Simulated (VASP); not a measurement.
Write the native input for VASP 6.6.1 that does the following.

- Task: evGW0 quasiparticle levels
- Functional: PBE
- Potentials or basis: VASP PAW PBE potentials, release 64 (Cs_sv_GW, H_GW)
- Cutoff: 500 eV
- k mesh: 3 × 3 × 3
- Occupations: gaussian, width 0.01 eV
- Spin: no spin polarisation
- Cutoff of the response function: 100
- Frequency points: 64
- Empty bands: 126
- GW scheme: evGW0
- GW iterations: 4
- Further INCAR settings: ALGO = EVGW0; EDIFF = 1e-08; NBANDS = 131

CsH:

```
Cs H
1.0
     3.81841    0.00000    0.00000
     0.00000    3.81841    0.00000
     0.00000    0.00000    3.81841
Cs H
1 1
Direct
  0.00000 0.00000 0.00000
  0.50000 0.50000 0.50000
```

The cell comes from a database or a generator and needn't be the stable form of this composition.

These files were run (other wordings do the same):

POSCAR

```
CsH
1.0
    3.8184085400      0.0000000000      0.0000000000
    0.0000000000      3.8184085400      0.0000000000
    0.0000000000      0.0000000000      3.8184085400
Cs H
1 1
Direct
    0.0000000000      0.0000000000      0.0000000000
    0.5000000000      0.5000000000      0.5000000000
```

INCAR.step1

```
PREC = Accurate
ENCUT = 500
EDIFF = 1E-8
ISMEAR = 0
SIGMA = 0.01
LREAL = F
LASPH = T
NELM = 60
ALGO = Normal
LWAVE = T
LCHARG = F
GGA = PE
```

INCAR.step2

```
PREC = Accurate
ENCUT = 500
EDIFF = 1E-8
ISMEAR = 0
SIGMA = 0.01
LREAL = F
LASPH = T
NELM = 1
ALGO = Exact
LWAVE = T
LCHARG = F
GGA = PE
NBANDS = 131
LOPTICS = T
ISTART = 1
```

INCAR.step3

```
PREC = Accurate
ENCUT = 500
EDIFF = 1E-8
ISMEAR = 0
SIGMA = 0.01
LREAL = F
LASPH = T
ALGO = EVGW0
LWAVE = F
LCHARG = F
GGA = PE
NELMGW = 4
NBANDS = 131
ENCUTGW = 100
NOMEGA = 64
PRECFOCK = Fast
ISTART = 1
NBANDSGW = 13
```

KPOINTS

```
Automatic mesh
0
Gamma
  3 3 3
```

Potentials or basis: VASP PAW PBE potentials, release 64 (Cs_sv_GW, H_GW).

Command:

```console
$ cat potpaw_PBE.64/Cs_sv_GW/POTCAR potpaw_PBE.64/H_GW/POTCAR > POTCAR
$ cp INCAR.step1 INCAR
$ mpirun -np 1 vasp_std > vasp.out
$ cp INCAR.step2 INCAR
$ mpirun -np 1 vasp_std > vasp.out
$ cp INCAR.step3 INCAR
$ mpirun -np 1 vasp_std > vasp.out
```

Results of the run:

* Band gap on the k mesh, mean-field level: 3.98 eV, indirect (least direct gap 4.12 eV)
* Quasiparticle gap: 6.20 eV
* Least direct quasiparticle gap: 6.32 eV

Caveat: the k mesh is coarse (spacing up to 0.55 Å⁻¹), so the values aren't converged; bands, screening cutoff and mesh are small and nothing is extrapolated, so the quasiparticle values aren't converged; spin-orbit coupling is left out, which moves the levels of the heavy elements; an odd mesh through Γ misses points on the zone boundary, where band edges often lie.

Run time: 93 s on 1 thread of AMD EPYC 9R45 (Zen 5), on a shared host, peak memory 0.35 GiB.
